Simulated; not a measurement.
A crystal relaxed with r2SCAN in a plane-wave code has space group P31c (No. 159) and a = 8.215 Å, c = 5.940 Å.

```tsv
atom	site	x	y	z
Xx	6c	0.1674	0.2534	0.0234
Xx	6c	0.4885	0.5708	0.7271
N	6c	0.6803	0.9968	0.7699
N	6c	0.6115	0.6563	0.9994
N	2a	0.0000	0.0000	0.0244
N	2b	0.6667	0.3333	0.1662
```

With r2SCAN the valence top lies at k = (0.323, 0.339, 0.005) and the conduction bottom at Γ, 2.77 eV higher; the smallest vertical gap, at Γ, is 2.82 eV. With HSE06 the valence top lies at k = (0.323, 0.339, 0.005) and the conduction bottom at Γ, 3.80 eV higher; the smallest vertical gap, at Γ, is 3.84 eV. The PBE gap is indirect, 2.30 eV (K to Γ), below the direct gap of 2.34 eV at Γ. Meshes: r2SCAN 6×6×4, HSE06 3×3×4, PBE 6×6×4. r2SCAN's ε∞ is 4.8 along all three axes, to this precision.

Q: Which element is Xx?
A. C
B. Pb
C. Ge
D. Si

A: C. Xx is Ge: Ge3N4 (P31c) from a database of computed structures. Ge is surrounded by 4 N at 1.82–1.84 Å; Ge is surrounded by 4 N at 1.84–1.85 Å; N is surrounded by 3 Ge at 1.82–1.84 Å; N is surrounded by 3 Ge at 1.84–1.85 Å; N is surrounded by 3 Ge at 1.83 Å; N is surrounded by 3 Ge at 1.84 Å.

Spin-unpolarised throughout; all numbers are computed.

Spin-orbit coupling is left out.

Where an edge lies off the special points, it is a point of the mesh or the k point where a search put PBE's edge or least direct gap, reused for the other functionals, whose own edges may lie a little apart.

Coordinates of k points refer to the reciprocal vectors of the primitive cell of the runs.

The meshes of the hybrids are coarse, so their gaps aren't converged to the digits shown.

For a response run the program warns that the ground state's bands aren't all converged, so ε∞ carries an extra error.

Time and hardware: 7 timed runs behind this (inputs of 28 atoms) needed 5.9 s to 4.2 min of wall time each (median 17 s), on one NVIDIA H100 GPU, with 4 threads of AMD EPYC 7R13 (Zen 3). Of these: r2SCAN single point, 5.9 s; PBE band structure, 8.2 s; PBE relaxation, 14 s; r2SCAN relaxation, 17 s; HSE06 single point, 2.7 min. This isn't a like-for-like benchmark. The hosts were shared, and the program was a development build.
